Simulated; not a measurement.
## AlAs: from supercell energies to defect levels (Tl on the Al site)

These are results of DFT PBE, scalar-relativistic, plane waves, PAW, not measurements. (420 eV cutoff, 2×2×2 k-mesh, shifted by half a step, Gaussian smearing of 0.01 eV, collinear spin in charge +1, -1 alone)

Host crystal, relaxed:

```
Al As
1.0
     0.00000    2.86396    2.86396
     2.86396    0.00000    2.86396
     2.86396    2.86396    0.00000
Al As
1 1
Direct
  0.00000 0.00000 0.00000
  0.75000 0.75000 0.75000
```

The Tl on the Al site was set at (0.000, 0.000, 0.000) of the host cell, in a supercell of 32 sites (752 Å³), relaxed at fixed cell in each charge q. The host's Kohn–Sham gap is 1.50 eV and its static dielectric constant 11.6 (mean). For each charge: the supercell's free energy over the neutral one with q electrons exchanged at the valence band top, F(q) − F(0) + qE_v; the image-charge term; and the term that aligns the potential far from the defect with the host's.

Spin-orbit coupling is left out, which matters for the bands and energies of heavy elements.

| q | F(q) − F(0) + qE_v (eV) | image charge (eV) | alignment (eV) |
| --- | --- | --- | --- |
| +1 | -0.008 | 0.198 | 0.273 |
| 0 | 0.000 | 0.000 | 0.000 |
| -1 | 2.025 | 0.198 | -0.389 |

Task: Add the terms and find the levels between neighbouring charges, ε(q/q′) = [A(q′) − A(q)]/(q − q′), with and without the two corrections.

Result: A(q): 0.463 eV for +1, 0.000 eV for 0, 1.834 eV for -1.
```
 level corrected (eV over E_v) uncorrected (eV)
(+1/0)                    -0.46              0.01
(0/-1)                     1.83              2.02
```

As a check, a point charge in a simple cubic cell of this volume has q²αe²/(2εL) = 0.194 q² eV (e² = 14.40 eV Å, α = 2.837, L = 9.09 Å); the shape of the real cell can change it somewhat. The term grows as q², so it pushes donor levels down and acceptor levels up. The program doubts the alignment for q = +1, -1, so levels beside it are uncertain by about that term.

Task: Which of these charges is lowest with the Fermi level at the valence band top, at mid-gap and at the conduction band bottom?

Result: The line A(q) + qE_F that lies lowest gives the charge: 0 at E_F = 0.00 eV, 0 at E_F = 0.75 eV, 0 at E_F = 1.50 eV. (+1/0) and (0/-1) fall outside this Kohn–Sham gap, so the change of charge isn't reached within it; the real gap is usually wider and may hold a localised level, while a level that comes from a carrier in the host's bands only marks the band edge and moves with it. In charge +1 the cell has partly filled levels, from a carrier spread over the host's bands, a defect level that the small cell broadens into a band, or a degenerate defect level that the symmetric start can't split, so the levels beside it are doubtful. In charge +1 the extra carrier may sit in the host's bands, sampled away from their edge; a term of -0.46 eV would put the level beside it at that edge (it also undoes corrections that don't apply to a spread carrier) and isn't included above. In charge -1 the extra carrier may sit in the host's bands, sampled away from their edge; a term of -0.28 eV would put the level beside it at that edge (it also undoes corrections that don't apply to a spread carrier) and isn't included above. Charges beyond those computed could lie lower near the band edges.

Task: The neutral defect forms at 1.47 eV with atoms taken from and returned to the elements. What are the formation energies at those three Fermi levels, and what share of sites would hold the defect at 1200 K with E_F at mid-gap, if the host still stood at that temperature?

Result: E_f = E_f(0) + A(q) + qE_F = 1.47, 1.47, 1.47 eV. In the dilute limit the share is exp(−E_f/k_BT) = exp(−1.473/0.1034) = 6.5×10⁻⁷, leaving out degeneracy and vibrational entropy. Both elements stand at their elemental potentials, a limit that the host or competing compounds often put out of reach. The small cell and the narrow Kohn–Sham gap leave errors of tenths of an eV or more, which change the share by orders of magnitude.

Time and hardware: 7 of the runs behind this took 1.9 s to 3.3 min of wall time each (median 16 s), on 1 to 4 threads of Arm Neoverse V1 (where recorded). Of these: PBE single point, 13 s on 4 threads; PBE relaxation (3 runs), 40 s to 3.3 min each on 4 threads. Launch command of the longest: `dft run input.yaml --threads 4 --pin off --max-ram 6144MiB --backend cpu --events-out ev --progress --plain --runs-dir out`. The times give a sense of scale, and aren't a controlled comparison. Some machines were shared, and the program was a development build.
